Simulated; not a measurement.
**CaBr2 with Cs replacing Ca, one structure, two calculations**

Cell: a supercell of CaBr2 (space group Pnnm) built from a computed structure from the Materials Project (it need not be an observed phase), with the ions relaxed around the defect (PBE).

Space group C2/m (No. 12); a = 19.1807, b = 8.7315, c = 13.3099 Å, β = 133.94°.

```
site  Wyckoff  site symmetry       x       y       z
  Cs       2a            2/m  0.0000  0.0000  0.0000
 Ca2       2b            2/m  0.0000  0.5000  0.0000
 Ca3       2d            2/m  0.5000  0.0000  0.5000
 Ca4       2c            2/m  0.0000  0.0000  0.5000
 Ca5       4e             -1  0.2500  0.7500  0.0000
 Ca7       4f             -1  0.7500  0.7500  0.5000
 Br9       4i              m  0.1959  0.0000  0.0612
Br10       4i              m  0.1770  0.5000  0.0544
Br11       4i              m  0.6811  0.0000  0.5621
Br12       4i              m  0.1637  0.0000  0.5279
Br17       8j              1  0.0776  0.7513  0.6957
Br19       8j              1  0.5783  0.7885  0.2189
```

One atom of each set is listed; the run and its k-mesh use a cell of 24 atoms with edges of 10.54, 10.54, 10.54 Å.

First run. The numbers come from a DFT calculation (PBE, plane waves and PAW, scalar-relativistic, 420 eV cutoff, Γ-centred 3×3×3 k-points, Fermi–Dirac smearing 0.01 eV, cell charge -1).

```tsv
site	V_zz (10²¹ V/m²)	η
Cs	1.54	0.47
Ca2	-1.97	0.40
Ca3	-0.83	0.39
Ca4	0.78	0.57
Ca5	-2.91	0.39
Ca7	-1.94	0.42
Br9	7.51	0.81
Br10	-11.44	0.23
Br11	-12.91	0.57
Br12	-12.86	0.52
Br17	-12.57	0.47
Br19	12.42	0.25
```

Second run. The same atoms and settings, except that the functional is r2SCAN and the cutoff is 500 eV.

(1) What does the second run give?

Answers

(1) 

```
site    V_zz     η  change of V_zz
  Cs    2.02  0.44           +0.48
 Ca2   -1.95  0.42           +0.02
 Ca3   -0.81  0.40           +0.02
 Ca4    0.76  0.56           -0.02
 Ca5   -2.92  0.38           -0.01
 Ca7   -1.97  0.42           -0.03
 Br9    7.53  0.64           +0.02
Br10  -10.63  0.15           +0.81
Br11  -12.34  0.52           +0.57
Br12  -12.01  0.48           +0.85
Br17  -11.82  0.43           +0.75
Br19   11.67  0.32           -0.75
```

The largest change of V_zz is on Br12, from -12.86 to -12.01. In per cent, |V_zz| changes by +31 on Cs, -2 to +2 on Ca, -7 to 0 on Br (all sites that start above 0.5). Where |V_zz| stays above 0.1, η moves most on Br9, from 0.81 to 0.64.

The defect repeats with the cell of 24 atoms, so it feels its images: sites between two images don't show the values beside a lone defect, and zeros or small values of η there can come from the images' arrangement. Br and Ca carry a gradient in the pure host already, so the values there aren't the defect's effect alone. The relaxation keeps the site symmetry 2/m of the start, so the impurity can't leave its site; a start off the site could end lower. A uniform background compensates the cell's charge. Without spin–orbit coupling (the program notes it for Cs) the gradients can shift by some per cent, and by up to a factor of two, as the program warns.

Of two timed runs behind this (inputs of 24 atoms), the shorter took 4.2 min of wall time and the longer 6.1 min, on one thread of Arm Neoverse V1. Launch command: `dft run input.yaml --threads 1 --pin off --max-ram 3072MiB --backend cpu --events-out ev --progress --plain --runs-dir out`. The machines were shared, and the program was a development build.
